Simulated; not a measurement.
The system is CrWN2.

```xyz
4
Lattice="1.4285 0.8247 5.3295 -1.4285 0.8247 5.3295 0.0000 -1.6494 5.3295" Properties=species:S:1:pos:R:3 pbc="T T T"
W     0.0000    0.0000    0.0258
Cr    0.0000    0.0000    2.6846
N     0.0000    0.0000   12.0336
N     0.0000    0.0000    9.3222
```

The cell comes from a database or a generator and needn't be the stable form of this composition.

Base run:

* Program: an electronic-structure code
* Functional: PBE
* Potentials or basis: built-in PAW
* Cutoff: 420 eV (not typed: the program's choice for these potentials)
* k mesh: 11 × 11 × 11
* Occupations: fermi-dirac, width 0.05 eV
* Spin: no spin polarisation

Its results: band gap on the k mesh none (metal or under the smearing width); pressure -2.7 GPa; largest force 0.130 eV/Å.

Q: The run is repeated on the same cell with these changes: spin from no spin polarisation to collinear spin, random start. What comes out?

A: Band gap on the k mesh none (metal or under the smearing width); pressure 3.1 GPa; net moment -1.81 μB per cell; site moments W -0.03; Cr -1.53; N +0.00, -0.01 μB; largest force 0.290 eV/Å.

Caveats: a cell with one magnetic atom can't hold antiferromagnetic order, which such compounds often take (some runs).

Of two timed runs behind this (PBE single point; inputs of 4 atoms), the shorter took 8 s of wall time and the longer 28 s, on 2 threads of Arm Neoverse V1. Launch command: `dft run input.yaml --threads 2 --pin off --max-ram 5632MiB --backend cpu --events-out ev --progress --plain --runs-dir out`. The hosts were shared with other jobs. The program was a development build.
